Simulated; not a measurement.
A crystal relaxed with r2SCAN+rVV10 in a plane-wave code has space group R-3m:H (No. 166) and a = 3.578 Å, c = 27.101 Å.

| atom | site | x | y | z |
| --- | --- | --- | --- | --- |
| Lu | 6c | 0.3333 | 0.6667 | 0.7858 |
| Xx | 3b | 0.6667 | 0.3333 | 0.8333 |
| Cl | 6c | 0.0000 | 0.0000 | 0.7223 |

The r2SCAN gap is indirect, 1.19 eV (Γ to L), below the direct gap of 1.33 eV at L. The HSE06 gap is indirect, 1.70 eV (Γ to L), below the direct gap of 1.85 eV at L. Meshes: r2SCAN 8×8×8, HSE06 6×6×6.

**Question.** Which element is Xx?
A. Sn
B. Ge
C. C
D. Pb

**Answer.** C. Xx is C: a 5-atom cell of Lu2CCl2 (R-3m) from a materials database. Around Lu lie 3 C at 2.43 Å and 3 Cl at 2.69 Å; around C lie 6 Lu at 2.43 Å; around Cl lie 3 Lu at 2.69 Å.

Calculated for a static, non-magnetic cell.

Spin-orbit coupling is left out.

Timing: 7 timed runs behind this (inputs of 5 atoms) took 5.5 s to 4.1 min of wall time each (median 32 s), on 4 threads of Arm Neoverse V2. The hosts were shared with other jobs. The program was a development build.
